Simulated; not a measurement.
Crystal: TaF3.

```
CELL_PARAMETERS angstrom
3.90120 0.00000 0.00000
0.00000 3.90120 0.00000
0.00000 0.00000 3.90120
ATOMIC_POSITIONS crystal
Ta 0.00000 0.00000 0.00000
F 0.00000 0.00000 0.50000
F 0.00000 0.50000 0.00000
F 0.50000 0.00000 0.00000
```

```yaml
Program: an electronic-structure code
Task: relaxation of cell and atoms
Functional: BLYP
Potentials_or_basis: built-in PAW
Cutoff: "420 eV (not typed: the program's choice for these potentials)"
k_mesh: 5 × 5 × 5
Occupations: fermi-dirac, width 0.05 eV
Spin: no spin polarisation
```

At the start: volume 14.84 Å³/atom.

Question: How do energy, volume and symmetry change on relaxing?

Answer: It ends after 10 steps and the volume is 17.99 Å³/atom (+21.2 %); space group Pm-3m (No. 221, to 0.05 Å).

The path:
| step | energy change (eV) | largest force (eV/Å) | volume (Å³) |
| --- | --- | --- | --- |
| 1 | 0.0000 | 0.0000 | 59.37 |
| 2 | -0.8244 | 0.0000 | 68.49 |
| 3 | -0.8345 | 0.0000 | 69.80 |
| 4 | -0.8340 | 0.0000 | 70.05 |
| 5 | -0.9602 | 0.0000 | 70.05 |
| 6 | -0.9690 | 0.0000 | 71.51 |
| 7 | -0.9677 | 0.0000 | 71.92 |
| 8 | -0.9768 | 0.0000 | 71.92 |
| 9 | -0.9766 | 0.0000 | 71.97 |
| 10 | -0.9766 | 0.0000 | 71.97 |

Final structure:
```
CELL_PARAMETERS angstrom
4.15964 0.00000 0.00000
0.00000 4.15964 0.00000
0.00000 0.00000 4.15964
ATOMIC_POSITIONS crystal
Ta 0.00000 0.00000 0.00000
F 0.00000 0.00000 0.50000
F 0.00000 0.50000 0.00000
F 0.50000 0.00000 0.00000
```

Caveat: the volume moved by over 15 %; the plane-wave basis is chosen anew once the cell has moved, so the energies of steps on either side of that aren't comparable; the pressure holds a Pulay correction of +0.7 GPa for the finite cutoff; the PAW data sets come from PBE, with cores solved anew for the run's functional, which leaves a small shift of forces and pressure.

Time and hardware: the BLYP cell relaxation behind this (4 atoms in its input) took 7 s of wall time on 2 threads of Arm Neoverse V1, with a peak memory of 0.31 GiB. The command was `dft run input.yaml --threads 2 --pin off --max-ram 5632MiB --backend cpu --events-out ev --progress --plain --runs-dir out`. The host was shared, and the program was a development build.
